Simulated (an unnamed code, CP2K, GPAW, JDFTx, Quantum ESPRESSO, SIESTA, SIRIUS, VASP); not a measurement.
# One calculation of CdS, 8 ways

```
Cd S
1.0
     4.15000    0.00000    0.00000
    -2.07500    3.59401    0.00000
     0.00000    0.00000    6.73700
Cd S
2 2
Direct
  0.66667 0.33333 0.50000
  0.33333 0.66667 0.00000
  0.66667 0.33333 0.87500
  0.33333 0.66667 0.37500
```

Alike in all runs: task single point; functional PBEsol; k mesh 7 × 7 × 4; occupations fermi-dirac, width 0.05 eV; no spin polarisation; no spin-orbit coupling. Pressure is positive in compression and, in plane waves, holds the error of the finite cutoff.

| program and potentials | plane-wave cutoff (eV) | notes | pressure (GPa) | largest force (eV/Å) |
| --- | --- | --- | --- | --- |
| SIESTA, files PseudoDojo sr-pbesol-0.4.1-standard, DZP (energy shift 0.003 Ry; two zetas on semicore shells) | - | atomic basis; 13 valence electrons an atom on average | -0.78 | 0.072 |
| Quantum ESPRESSO, GBRV 1.5 PBEsol | 612 | 9 valence electrons an atom on average | -0.69 | 0.066 |
| SIRIUS, PseudoDojo 0.4.1 PBEsol standard (scalar relativistic) | 1388 | 13 valence electrons an atom on average | -0.97 | 0.065 |
| CP2K, POTENTIAL_UZH Cd GTH-PBE-q12, S GTH-PBE-q6; TZVP-MOLOPT-PBE-GTH basis | - | atomic basis; potentials made for PBE; 9 valence electrons an atom on average | -0.11 | 0.069 |
| JDFTx, PseudoDojo-SR-PBEsol-0.4.1-standard with smoothed tails | 1388 | 13 valence electrons an atom on average | -0.98 | 0.065 |
| unnamed code, all-electron LAPW, scalar-relativistic | - | - | -0.95 | 0.065 |
| VASP, PBE PAW files Cd, S, 520 eV | 520 | potentials made for PBE; 9 valence electrons an atom on average | -0.61 | 0.067 |
| GPAW, PAW data sets generated for this functional | 600 | 9 valence electrons an atom on average | -1.19 | 0.065 |

Force on atom 3 (S), eV/Å:

| program and potentials | x | y | z |
| --- | --- | --- | --- |
| SIESTA, files PseudoDojo sr-pbesol-0.4.1-standard, DZP (energy shift 0.003 Ry; two zetas on semicore shells) | 0.000 | 0.000 | 0.072 |
| Quantum ESPRESSO, GBRV 1.5 PBEsol | 0.000 | 0.000 | 0.066 |
| SIRIUS, PseudoDojo 0.4.1 PBEsol standard (scalar relativistic) | 0.000 | 0.000 | 0.065 |
| CP2K, POTENTIAL_UZH Cd GTH-PBE-q12, S GTH-PBE-q6; TZVP-MOLOPT-PBE-GTH basis | 0.000 | 0.000 | 0.069 |
| JDFTx, PseudoDojo-SR-PBEsol-0.4.1-standard with smoothed tails | 0.000 | 0.000 | 0.065 |
| unnamed code, all-electron LAPW, scalar-relativistic | 0.000 | 0.000 | 0.065 |
| VASP, PBE PAW files Cd, S, 520 eV | 0.000 | 0.000 | 0.067 |
| GPAW, PAW data sets generated for this functional | 0.000 | 0.000 | 0.064 |

The pressure spans -1.19 (GPAW, PAW data sets generated for this functional) to -0.11 GPa (CP2K, POTENTIAL_UZH Cd GTH-PBE-q12, S GTH-PBE-q6; TZVP-MOLOPT-PBE-GTH basis), with all-electron results at -0.95. Rows in atomic bases carry the error of their basis and grid, which can be large.

Differences between rows come from potentials, basis sets and numerical settings, since the functional is the same but for its coding. Runs on potential files found faulty are left out.

All the runs place this wurtzite cell under slight tension, so PBEsol favours a somewhat smaller volume. They also agree on the internal force, which pushes sulfur along the polar axis away from the cadmium directly below it. The axial Cd-S bond therefore tends to lengthen and the internal parameter to rise above its ideal value. This is the usual response of wurtzite with an axial ratio below ideal: at the ideal internal parameter the axial bond is shorter than the basal ones, and the displacement brings the lengths closer together. The transverse components vanish because the atom lies on a threefold axis.

The force varies much less than the pressure. SIRIUS and JDFTx, at -0.97 and -0.98 GPa, lie close to the all-electron result, whereas SIESTA, with the same family of potentials, gives -0.78 GPa, which suggests that its atomic basis accounts for much of that shift. A scalar pressure doesn't show whether the contraction would favour the basal plane or the polar axis.

Run times:

|  | SIESTA | Quantum ESPRESSO | SIRIUS | CP2K | JDFTx | unnamed code | VASP | GPAW |
| --- | --- | --- | --- | --- | --- | --- | --- | --- |
| wall time | - | - | - | - | - | 21 s | - | - |
| run on | 1 thread | 2 cores (one MPI rank each) | 1 thread | 4 cores (one MPI rank each) | 1 thread | 2 threads | 1 core | 1 thread |
| processor | Arm Neoverse V2 | AMD EPYC 7R43 (Zen 3) | Arm Neoverse V2 | Arm Neoverse V2 | Arm Neoverse V1 | AMD EPYC 7R43 (Zen 3) | Intel Xeon Platinum 8375C (Ice Lake) | Intel Xeon Platinum 8259CL (Skylake/Cascade Lake) |
| launch command | `siesta CdS.fdf > CdS.out 2>&1` | several commands | several commands | `OMP_NUM_THREADS=1 mpirun -n 4 cp2k.psmp -i cds_scf.inp -o cds_scf.out` | `jdftx -c 1 -i CdS.in -o CdS.out` | `dft run input.yaml --threads 2 --pin off --max-ram 8192MiB --backend cpu --events-out ev --progress --plain --runs-dir out` | `mpirun -np 1 vasp_std > vasp.out` | `gpaw-setup -f PBEsol Cd S; OMP_NUM_THREADS=1 python run.py` |

Each time is that of a single run on a host shared with other jobs, which can slow it. A run may also have computed things that aren't shown. The unnamed code was a development build. Quantum ESPRESSO was version 7.5.
